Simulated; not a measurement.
A calculation with the program of ThTi2O6 (native input, structure typed inline):

input.yaml

```yaml
crystal:
  lattice:
    - [4.911, -1.912, 0.0]
    - [4.911, 1.912, 0.0]
    - [-3.3939224909, 0.0, 6.1633258981]
  atoms:
    - { symbol: Th, position: [0.0, 0.0, 0.0] }
    - { symbol: Ti, position: [0.178, 0.178, 0.6055] }
    - { symbol: Ti, position: [0.822, 0.822, 0.3945] }
    - { symbol: O, position: [0.34, 0.34, 0.883] }
    - { symbol: O, position: [0.66, 0.66, 0.117] }
    - { symbol: O, position: [0.026, 0.026, 0.686] }
    - { symbol: O, position: [0.974, 0.974, 0.314] }
    - { symbol: O, position: [0.702, 0.702, 0.589] }
    - { symbol: O, position: [0.298, 0.298, 0.411] }
hamiltonian:
  xc: pbe
  pseudopotentials: { kind: paw, core: large }
kpoints:
  mp_grid: { grid: [8, 8, 5] }
scf:
  occupations: { method: fixed }
  n_extra_bands: 22
output:
  forces: true
  stress: true
  eigenvalues: true
  dos: { projected: false, de: 0.05, nscf_kmesh: { grid: [12, 12, 8] } }
```

Potentials or basis: built-in PAW.

Run with:

```sh
$ dft run input.yaml --threads 4 --pin off --max-ram 10240MiB --backend cpu --events-out ev --progress --plain --runs-dir out
```

**Question.** Write the same calculation in another form: native input, Cartesian positions.

**Answer.** As run:

Contents of input.yaml:

```yaml
crystal:
  lattice:
    - [4.911, -1.912, 0.0]
    - [4.911, 1.912, 0.0]
    - [-3.3939224909, 0.0, 6.1633258981]
  atoms:
    - { symbol: Th, position_ang: [0.0, 0.0, 0.0] }
    - { symbol: Ti, position_ang: [-0.306704068, 0.0, 3.731893831] }
    - { symbol: Ti, position_ang: [6.734781577, 0.0, 2.431432067] }
    - { symbol: O, position_ang: [0.342646441, 0.0, 5.442216768] }
    - { symbol: O, position_ang: [6.085431069, 0.0, 0.72110913] }
    - { symbol: O, position_ang: [-2.072858829, 0.0, 4.228041566] }
    - { symbol: O, position_ang: [8.500936338, 0.0, 1.935284332] }
    - { symbol: O, position_ang: [4.896023653, 0.0, 3.630198954] }
    - { symbol: O, position_ang: [1.532053856, 0.0, 2.533126944] }
hamiltonian:
  xc: pbe
  pseudopotentials: { kind: paw, core: large }
kpoints:
  mp_grid: { grid: [8, 8, 5] }
scf:
  occupations: { method: fixed }
  n_extra_bands: 22
output:
  forces: true
  stress: true
  eigenvalues: true
  dos: { projected: false, de: 0.05, nscf_kmesh: { grid: [12, 12, 8] } }
```

Potentials or basis: built-in PAW.

Run with:

```sh
$ dft run input.yaml --threads 4 --pin off --max-ram 10240MiB --backend cpu --events-out ev --progress --plain --runs-dir out
```

Both were run:

|  | native input, structure typed inline | native input, Cartesian positions |
| --- | --- | --- |
| Pressure | 4.5 GPa | 4.5 GPa |
| Largest force | 1.495 eV/Å | 1.495 eV/Å |
| Band gap on the k mesh | 3.18 eV, indirect (least direct gap 3.34 eV) | 3.18 eV, indirect (least direct gap 3.34 eV) |

Keys that steer only the numerical path or the files written may differ.

Caveat: odd divisions of the mesh miss points on the zone boundary, where band edges often lie, so the gap on the mesh can be too wide; the pressure holds a Pulay correction of +0.6 GPa for the finite cutoff; spin-orbit coupling is left out, which moves the levels of the heavy elements; forces of over 1 eV/Å show positions far from the minimum, so gaps and moduli don't describe the material at rest.

Two timed runs behind this (inputs of 9 atoms) needed 23 s of wall time each, on 4 threads of Arm Neoverse V1. The hosts were shared, and the program was a development build.
